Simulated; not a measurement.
CsHgBr$_{3}$: course of a relaxation

These are results of DFT r2SCAN, scalar-relativistic, plane waves, PAW, not measurements. Run with 500 eV cutoff, 6×6×6 k-mesh, Gaussian smearing of 0.10 eV, no spin polarisation.

What was changed: uniaxial strain along c, with a, b and atoms relaxed: -2.0 %.

Spin–orbit coupling is left out, which can shift energies with elements as heavy as these.

Command:

```bash
dft run input.yaml --threads 1 --pin off --max-ram 2560MiB --backend cpu --events-out ev --progress --plain --runs-dir out
```

Input:

```yaml
crystal:
  lattice:
    - [5.6297484153, 0.0, 0.0]
    - [0.0, 5.6297484153, 0.0]
    - [0.0, 0.0, 5.4897049224]
  atoms:
    - { symbol: Cs, position: [0.0, 0.0, 0.0] }
    - { symbol: Hg, position: [0.5, 0.5, 0.5] }
    - { symbol: Br, position: [0.0, 0.5, 0.5] }
    - { symbol: Br, position: [0.5, 0.0, 0.5] }
    - { symbol: Br, position: [0.5, 0.5, 0.0] }
basis:
  ecutwfc: 500
kpoints:
  mp_grid: { grid: [6, 6, 6] }
hamiltonian:
  xc: r2scan
scf:
  occupations: { method: gaussian, width: 0.1 }
output:
  forces: true
  stress: true
  eigenvalues: true
relax:
  adjacent_minimum: "off"
  f_tol: 0.008
  max_steps: 40
  cell: { stress_tol: 0.015, fix: [c, angles] }
```

F is the free energy. Steps run on the plane waves of an earlier cell, but the last one, and at times one on the way, on a freshly chosen basis, so a repeated geometry can differ a little in energy. The held parts of the cell keep their stress, so P needn't end at zero.

Steps:

```csv
step,F − F(1) (eV),largest force component (eV/Å),V (Å³/atom),P (GPa)
1,0.0000,0.000,34.798,0.30
2,0.0000,0.000,34.843,0.27
3,0.0000,0.000,34.875,0.24
4,-0.0001,0.000,34.875,0.24
```

Relaxed structure:

```yaml
crystal:
  lattice:
    - [5.63594, 0.00000, 0.00000]
    - [0.00000, 5.63594, 0.00000]
    - [0.00000, 0.00000, 5.48970]
  atoms:
    - { symbol: Cs, position: [0.00000, 0.00000, 0.00000] }
    - { symbol: Hg, position: [0.50000, 0.50000, 0.50000] }
    - { symbol: Br, position: [0.00000, 0.50000, 0.50000] }
    - { symbol: Br, position: [0.50000, 0.00000, 0.50000] }
    - { symbol: Br, position: [0.50000, 0.50000, 0.00000] }
```

The structure is tetragonal, space group P4/mmm (No. 123). Conventional cell: a = 5.636 Å, b = 5.636 Å, c = 5.490 Å, α = 90.00°, β = 90.00°, γ = 90.00°. Around Cs (site symmetry 4/mmm) lie 12 Br at 3.93 to 3.99 Å. Around Hg (site symmetry 4/mmm) lie 6 Br at 2.74 to 2.82 Å. Br (site symmetry mmm) is surrounded by 2 Hg at 2.82 Å. Br (site symmetry 4/mmm) has 2 Hg at 2.74 Å as nearest neighbours.

The run converged. Time: 2.5 min on 1 thread of Arm Neoverse V1, on a shared host, peak memory 0.92 GiB.